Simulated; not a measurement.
The system is YSb.

```
CELL_PARAMETERS angstrom
0.00000 3.09500 3.09500
3.09500 0.00000 3.09500
3.09500 3.09500 0.00000
ATOMIC_POSITIONS crystal
Sb 0.00000 0.00000 0.00000
Y 0.50000 0.50000 0.50000
```

Base run:

```yaml
Program: an electronic-structure code
Functional: PBEsol
Potentials_or_basis: all-electron LAPW, scalar-relativistic
Cutoff: 182 eV
Density_cutoff: 730 eV
Basis_error_allowed: 0.001 eV/atom
k_mesh: 8 × 8 × 8
Occupations: fermi-dirac, width 0.05 eV
Spin: no spin polarisation
Hubbard_terms: Y d U = 8 eV
```

Its results: band gap on the k mesh 1.53 eV, indirect (least direct gap 1.99 eV); pressure 9.4 GPa.

After a change of settings the same cell gave: band gap on the k mesh none (metal or under the smearing width); pressure 3.4 GPa. Which change was it?
A. potentials or basis from all-electron LAPW, scalar-relativistic to all-electron PAW datasets made for the crystal; hubbard terms from Y d U = 8 eV to none
B. hubbard terms from Y d U = 8 eV to none
C. hubbard terms from Y d U = 8 eV to Y d U = 2 eV
D. hubbard terms from Y d U = 8 eV to Y d U = 4 eV

D.

Caveats: U is the effective U less J, on atomic orbitals that reach past the spheres; the U is typed as a test and isn't derived for this compound; spin-orbit coupling is left out, which moves the levels of the heavy elements (some runs); U without spin polarisation on a metal has little footing (some runs).

Not every run made on this cell is shown here.

Cost: 10 timed runs behind this (inputs of 2 atoms) needed 3.4 to 19 s of wall time each (median 7.2 s), on one thread of various AMD EPYC, Arm Neoverse and Intel Xeon processors. Launch command: `dft run input.yaml --threads 1 --pin off --max-ram 3072MiB --backend cpu --events-out ev --progress --plain --runs-dir out`. The hosts were shared with other jobs. The program was a development build.
